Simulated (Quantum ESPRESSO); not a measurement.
# Sn2Pt (Fm-3m) in Quantum ESPRESSO: single point with PBE

Aim: the single point of Sn2Pt with PBE.

Program: Quantum ESPRESSO 7.5. These are calculated values, not measurements. Logs are shortened: lines on timing, memory, paths and dates and some standing lists are left out, and cuts for length are marked.

## Step 1: The structure

The structure is cubic, space group Fm-3m (No. 225). Conventional cell: a = 6.425 Å, b = 6.425 Å, c = 6.425 Å, α = 90.00°, β = 90.00°, γ = 90.00°. Pt (site symmetry m-3m) is surrounded by 8 Sn at 2.78 Å. Around Sn (site symmetry -43m) lie 4 Pt at 2.78 Å.

## Step 2: Single point, PBE

Input file run.py:

```python
import numpy as np
from ase.calculators.espresso import Espresso, EspressoProfile
from ase.io import read

atoms = read('Sn2Pt.cif')

input_data = {
    'control': {'calculation': 'scf', 'prefix': 'pwscf', 'outdir': './tmp', 'tprnfor': True, 'tstress': True, 'disk_io': 'nowf'},
    'system': {'ecutwfc': 60.0, 'ecutrho': 480.0, 'nbnd': 31, 'occupations': 'smearing', 'smearing': 'fd', 'degauss': 0.00367493},
    'electrons': {'conv_thr': 6e-10, 'electron_maxstep': 120, 'mixing_beta': 0.5},
}
pseudopotentials = {'Pt': 'pt_pbe_v1.4.uspp.F.UPF', 'Sn': 'Sn_pbe_v1.uspp.F.UPF'}
profile = EspressoProfile(command='pw.x', pseudo_dir='pseudo')
dft = Espresso(profile=profile, input_data=input_data, pseudopotentials=pseudopotentials, kpts=(7, 7, 7), koffset=(0, 0, 0))
atoms.calc = dft

print(f'energy {atoms.get_potential_energy():.8f} eV')
print('forces (eV/A)')
print(np.round(atoms.get_forces(), 6))
print('stress (eV/A^3, Voigt)')
print(np.round(atoms.get_stress(), 8))
print(f'Fermi level {dft.get_fermi_level():.4f} eV')
```

Input file Sn2Pt.cif:

```cif
data_Sn2Pt
_cell_length_a 4.54316107
_cell_length_b 4.54316107
_cell_length_c 4.54316107
_cell_angle_alpha 60.00000000
_cell_angle_beta 60.00000000
_cell_angle_gamma 60.00000000
_space_group_name_H-M_alt 'P1'
_space_group_name_Hall 'P 1'
_space_group_IT_number 1
loop_
_space_group_symop_operation_xyz
'x,y,z'
loop_
_atom_site_label
_atom_site_type_symbol
_atom_site_symmetry_multiplicity
_atom_site_Wyckoff_symbol
_atom_site_fract_x
_atom_site_fract_y
_atom_site_fract_z
_atom_site_occupancy
Pt1 Pt 1 a 0.0000000000 0.0000000000 0.0000000000 1
Sn1 Sn 1 a 0.7500000000 0.7500000000 0.7500000000 1
Sn2 Sn 1 a 0.2500000000 0.2500000000 0.2500000000 1
```

Potentials or basis: SSSP 1.3 efficiency PBE.

On the command line:

```console
$ OMP_NUM_THREADS=1 python run.py
```

What it wrote:

```text
energy -7309.92622642 eV
forces (eV/A)
[[ 0.  0.  0.]
 [ 0.  0. -0.]
 [ 0.  0.  0.]]
stress (eV/A^3, Voigt)
[-0.04019694 -0.04019694 -0.04019694 -0.         -0.         -0.        ]
Fermi level 14.5746 eV
```

espresso.pwi:

```text
&CONTROL
   calculation      = 'scf'
   tstress          = .true.
   tprnfor          = .true.
   outdir           = './tmp'
   prefix           = 'pwscf'
   disk_io          = 'nowf'
   pseudo_dir       = 'pseudo'
/
&SYSTEM
   nbnd             = 31
   ecutwfc          = 60.0
   ecutrho          = 480.0
   occupations      = 'smearing'
   degauss          = 0.00367493
   smearing         = 'fd'
   ntyp             = 2
   nat              = 3
   ibrav            = 0
/
&ELECTRONS
   electron_maxstep = 120
   conv_thr         = 6e-10
   mixing_beta      = 0.5
/
&IONS
/
&CELL
/
&FCP
/
&RISM
/
ATOMIC_SPECIES
Pt 195.084 pt_pbe_v1.4.uspp.F.UPF
Sn 118.71 Sn_pbe_v1.uspp.F.UPF

K_POINTS automatic
7 7 7  0 0 0

CELL_PARAMETERS angstrom
4.54316107000000 0.00000000000000 0.00000000000000
2.27158053500000 3.93449290010449 0.00000000000000
2.27158053500000 1.31149763336816 3.70947548025895

ATOMIC_POSITIONS angstrom
Pt 0.0000000000 0.0000000000 0.0000000000  
Sn 6.8147416050 3.9344929001 2.7821066102  
Sn 2.2715805350 1.3114976334 0.9273688701
```

espresso.pwo:

```text
This program is part of the open-source Quantum ESPRESSO suite
     for quantum simulation of materials; please cite
         "P. Giannozzi et al., J. Phys.:Condens. Matter 21 395502 (2009);
         "P. Giannozzi et al., J. Phys.:Condens. Matter 29 465901 (2017);
         "P. Giannozzi et al., J. Chem. Phys. 152 154105 (2020);
     in publications or presentations arising from this work. More details at

Warning: card &CELL ignored
Warning: card &FCP ignored
Warning: card &RISM ignored

     Message from routine setup:
     using ibrav=0 with symmetry is DISCOURAGED, use correct ibrav instead

     G-vector sticks info
     --------------------
     sticks:   dense  smooth     PW     G-vecs:    dense   smooth      PW
     Sum        2419    1225    361                79231    27989    4477

     Using Slab Decomposition

     bravais-lattice index     =            0
     lattice parameter (alat)  =       8.5853  a.u.
     unit-cell volume          =     447.4618 (a.u.)^3
     number of atoms/cell      =            3
     number of atomic types    =            2
     number of electrons       =        44.00
     number of Kohn-Sham states=           31
     kinetic-energy cutoff     =      60.0000  Ry
     charge density cutoff     =     480.0000  Ry
     scf convergence threshold =      6.0E-10
     mixing beta               =       0.5000
     number of iterations used =            8  plain     mixing
     Exchange-correlation= SLA  PW   PBE  PBE
                           (   1   4   3   4   0   0   0)

     celldm(1)=   8.585330  celldm(2)=   0.000000  celldm(3)=   0.000000
     celldm(4)=   0.000000  celldm(5)=   0.000000  celldm(6)=   0.000000

     crystal axes: (cart. coord. in units of alat)
               a(1) = (   1.000000   0.000000   0.000000 )
               a(2) = (   0.500000   0.866025   0.000000 )
               a(3) = (   0.500000   0.288675   0.816497 )

     reciprocal axes: (cart. coord. in units 2 pi/alat)
               b(1) = (  1.000000 -0.577350 -0.408248 )
               b(2) = (  0.000000  1.154701 -0.408248 )
               b(3) = (  0.000000  0.000000  1.224745 )

     PseudoPot. # 1 for Pt read from file:
     pt_pbe_v1.4.uspp.F.UPF
     Pseudo is Ultrasoft + core correction, Zval = 16.0
     Generated by new atomic code, or converted to UPF format
     Using radial grid of  985 points,  6 beta functions with:
                l(1) =   0
                l(2) =   0
                l(3) =   1
                l(4) =   1
                l(5) =   2
                l(6) =   2
     Q(r) pseudized with  8 coefficients,  rinner =    1.300   1.300   1.300
                                                       1.300   1.300

     PseudoPot. # 2 for Sn read from file:
     Sn_pbe_v1.uspp.F.UPF
     Pseudo is Ultrasoft + core correction, Zval = 14.0
     Generated by new atomic code, or converted to UPF format
     Using radial grid of  891 points,  6 beta functions with:
                l(1) =   0
                l(2) =   0
                l(3) =   1
                l(4) =   1
                l(5) =   2
                l(6) =   2
     Q(r) pseudized with  6 coefficients,  rinner =    1.200   1.200   1.200
                                                       1.200   1.200

     atomic species   valence    mass     pseudopotential
     Pt               16.00   195.08400     Pt( 1.00)
     Sn               14.00   118.71000     Sn( 1.00)

     12 Sym. Ops., with inversion, found

   Cartesian axes

     site n.     atom                  positions (alat units)
         1        Pt     tau(   1) = (   0.0000000   0.0000000   0.0000000  )
         2        Sn     tau(   2) = (   1.5000000   0.8660254   0.6123724  )
         3        Sn     tau(   3) = (   0.5000000   0.2886751   0.2041241  )

     number of k points=    44  Fermi-Dirac smearing, width (Ry)=  0.0037
                       cart. coord. in units 2pi/alat
        k(    1) = (   0.0000000   0.0000000   0.0000000), wk =   0.0058309
        k(    2) = (   0.0000000   0.0000000   0.1749636), wk =   0.0116618
        k(    3) = (   0.0000000   0.0000000   0.3499271), wk =   0.0116618
        k(    4) = (   0.0000000   0.0000000   0.5248907), wk =   0.0116618
        k(    5) = (   0.0000000   0.1649572  -0.0583212), wk =   0.0349854
        k(    6) = (   0.0000000   0.1649572   0.1166424), wk =   0.0349854
[... 36 lines left out ...]
        k(   43) = (   0.2857143  -0.6598289   0.4082483), wk =   0.0349854
        k(   44) = (   0.2857143  -0.6598289  -0.2916059), wk =   0.0699708

     Dense  grid:    79231 G-vectors     FFT dimensions: (  60,  60,  60)

     Smooth grid:    27989 G-vectors     FFT dimensions: (  45,  45,  45)

     Initial potential from superposition of free atoms

     starting charge      41.4999, renormalised to      44.0000

     negative rho (up, down):  1.956E-01 0.000E+00
     Starting wfcs are   30 randomized atomic wfcs +    1 random wfcs

     Self-consistent Calculation

     iteration #  1     ecut=    60.00 Ry     beta= 0.50
     Davidson diagonalization with overlap
     ethr =  1.00E-02,  avg # of iterations =  5.6

     negative rho (up, down):  1.714E-01 0.000E+00

     total energy              =    -534.73438102 Ry
     estimated scf accuracy    <       6.26294285 Ry

     iteration #  2     ecut=    60.00 Ry     beta= 0.50
     Davidson diagonalization with overlap
     ethr =  1.00E-02,  avg # of iterations =  2.2

     negative rho (up, down):  1.775E-01 0.000E+00

     total energy              =    -536.78740509 Ry
     estimated scf accuracy    <       3.89805484 Ry
[... 73 lines left out ...]
     iteration # 11     ecut=    60.00 Ry     beta= 0.50
     Davidson diagonalization with overlap
     ethr =  1.41E-10,  avg # of iterations =  2.0

     negative rho (up, down):  1.755E-01 0.000E+00

     total energy              =    -537.26971495 Ry
     estimated scf accuracy    <          6.0E-09 Ry

     iteration # 12     ecut=    60.00 Ry     beta= 0.50
     Davidson diagonalization with overlap
     ethr =  1.36E-11,  avg # of iterations =  2.0

     negative rho (up, down):  1.755E-01 0.000E+00

     End of self-consistent calculation

          k = 0.0000 0.0000 0.0000 (  3527 PWs)   bands (ev):

   -38.7796 -38.7796 -38.7796  -7.4742  -7.4742  -7.3714  -7.3714  -7.3714
    -7.2284  -7.2284  -7.2284  -7.1118  -7.1118   2.6617   9.1716   9.1716
     9.1716  10.8466  10.8466  11.6184  16.9192  16.9192  16.9192  17.2437
    17.2437  17.2437  18.5046  18.5046  18.5046  18.9356  22.2970

          k = 0.0000 0.0000 0.1750 (  3521 PWs)   bands (ev):

   -38.7797 -38.7796 -38.7796  -7.4565  -7.4565  -7.3687  -7.3640  -7.3640
    -7.2349  -7.2349  -7.2330  -7.1304  -7.1304   2.9038   8.5187   9.2750
     9.2750  10.7955  10.7955  12.2537  14.6128  15.9091  15.9091  17.3737
    17.5996  17.5996  18.5447  19.1236  19.1236  21.3520  23.4160

          k = 0.0000 0.0000 0.3499 (  3512 PWs)   bands (ev):

   -38.7800 -38.7796 -38.7796  -7.4071  -7.4071  -7.3553  -7.3434  -7.3434
    -7.2537  -7.2537  -7.2507  -7.1818  -7.1818   3.6029   7.4115   9.4986
     9.4986  10.7522  10.7522  11.7228  14.1348  14.7602  14.7602  16.5206
    17.4354  17.4354  19.4348  20.6080  20.6080  24.9878  25.5196
[... 241 lines left out ...]
   -38.7801 -38.7799 -38.7797  -7.3970  -7.3549  -7.3404  -7.3185  -7.3073
    -7.2848  -7.2818  -7.2541  -7.2516  -7.1908   5.2281   6.4553   9.2919
     9.5056  10.0732  10.6347  10.9834  11.7377  12.9072  15.7892  16.7326
    18.9215  19.3035  20.2492  21.4844  23.2813  24.9936  25.5904

          k = 0.1429-0.5774 0.6415 (  3491 PWs)   bands (ev):

   -38.7802 -38.7798 -38.7797  -7.4290  -7.3820  -7.3545  -7.3085  -7.3001
    -7.2892  -7.2865  -7.2477  -7.2321  -7.1503   5.6036   6.7535   8.3786
     9.6459  10.3367  10.6162  11.0094  11.2523  12.2106  14.9501  17.5223
    18.6521  20.7568  21.8141  21.9989  24.1399  25.0255  25.3164

          k = 0.1429-0.5774-0.4082 (  3506 PWs)   bands (ev):

   -38.7803 -38.7798 -38.7797  -7.4403  -7.3928  -7.3603  -7.2983  -7.2953
    -7.2939  -7.2928  -7.2455  -7.2248  -7.1351   5.9444   6.7796   7.7621
    10.1662  10.5089  10.6234  10.6570  11.5035  11.6367  14.3793  17.1027
    20.5078  20.5539  22.1933  22.7683  24.1739  24.6850  25.5305

          k = 0.2857-0.6598 0.0583 (  3525 PWs)   bands (ev):

   -38.7801 -38.7799 -38.7797  -7.3961  -7.3656  -7.3615  -7.3127  -7.3038
    -7.2876  -7.2845  -7.2469  -7.2358  -7.1865   5.7139   6.2683   8.6994
     9.7363  10.0928  10.6706  10.8511  11.7136  12.5311  14.9513  18.4814
    18.6624  19.0549  20.7712  21.9874  23.0097  25.1546  26.2169

          k = 0.2857-0.6598 0.2333 (  3522 PWs)   bands (ev):

   -38.7801 -38.7799 -38.7797  -7.3970  -7.3549  -7.3404  -7.3185  -7.3073
    -7.2848  -7.2818  -7.2541  -7.2516  -7.1908   5.2281   6.4553   9.2919
     9.5056  10.0732  10.6347  10.9834  11.7377  12.9072  15.7892  16.7326
    18.9215  19.3035  20.2492  21.4844  23.2813  24.9936  25.5904

          k = 0.2857-0.6598 0.4082 (  3513 PWs)   bands (ev):

   -38.7800 -38.7799 -38.7797  -7.3974  -7.3422  -7.3290  -7.3232  -7.3222
    -7.2802  -7.2700  -7.2615  -7.2602  -7.1955   5.0439   6.5962   9.0389
     9.9524  10.1078  10.3788  11.2406  11.4812  13.4388  15.4145  17.2116
    18.2222  19.4432  20.9323  21.4656  21.5260  24.2541  26.0418

          k = 0.2857-0.6598-0.2916 (  3487 PWs)   bands (ev):

   -38.7800 -38.7800 -38.7797  -7.3929  -7.3827  -7.3589  -7.3320  -7.2979
    -7.2914  -7.2693  -7.2494  -7.2127  -7.1938   6.1603   6.2538   8.3874
     9.2431  10.4274  10.6208  10.9119  11.2035  12.3555  15.8390  17.4202
    18.7724  20.1390  20.4625  22.2144  24.1687  24.8455  25.4847

     the Fermi energy is    14.5746 ev

!    total energy              =    -537.26971495 Ry
     estimated scf accuracy    <          6.0E-12 Ry
     smearing contrib. (-TS)   =      -0.00065037 Ry
     internal energy E=F+TS    =    -537.26906458 Ry

     The total energy is F=E-TS. E is the sum of the following terms:
     one-electron contribution =    -159.29857584 Ry
     hartree contribution      =     113.39876962 Ry
     xc contribution           =    -152.30869623 Ry
     ewald contribution        =    -339.06056212 Ry

     convergence has been achieved in  12 iterations

     negative rho (up, down):  1.755E-01 0.000E+00

     Forces acting on atoms (cartesian axes, Ry/au):

     atom    1 type  1   force =     0.00000000    0.00000000    0.00000000
     atom    2 type  2   force =     0.00000000    0.00000000   -0.00000001
     atom    3 type  2   force =     0.00000000    0.00000000    0.00000001

     Total force =     0.000000     Total SCF correction =     0.000000
     SCF correction compared to forces is large: reduce conv_thr to get better values

     Computing stress (Cartesian axis) and pressure

     negative rho (up, down):  1.755E-01 0.000E+00
          total   stress  (Ry/bohr**3)                   (kbar)     P=       64.40
   0.00043780   0.00000000   0.00000000           64.40        0.00        0.00
   0.00000000   0.00043780   0.00000000            0.00       64.40        0.00
   0.00000000   0.00000000   0.00043780            0.00        0.00       64.40

=------------------------------------------------------------------------------=
   JOB DONE.
=------------------------------------------------------------------------------=
```

It took 2.2 min on 1 thread of Arm Neoverse V1, shared host; peak memory 0.38 GiB.

Results:

* Free energy: -7309.9269 eV
* Pressure: 6.4 GPa
* Band gap on the k mesh: none (metal or under the smearing width)

Levels at points of the mesh, in eV from the Fermi level:
```csv
k point,band 19,band 20,band 21,band 22,band 23,band 24,band 25,band 26
"(0.00, 0.00, 0.00)",-3.73,-2.96,2.34,2.34,2.34,2.67,2.67,2.67
```

Spin-orbit coupling is left out, which matters for the levels of Pt.

## Step 3: For comparison

An earlier run on the cell as given: functional PBE; potentials or basis SSSP 1.3 efficiency PBE; cutoff 816 eV; density cutoff 6531 eV; k mesh 7 × 7 × 7; occupations fermi-dirac, width 0.05 eV; no spin polarisation.

* Pressure: 6.4 GPa
* Band gap on the k mesh: none (metal or under the smearing width)
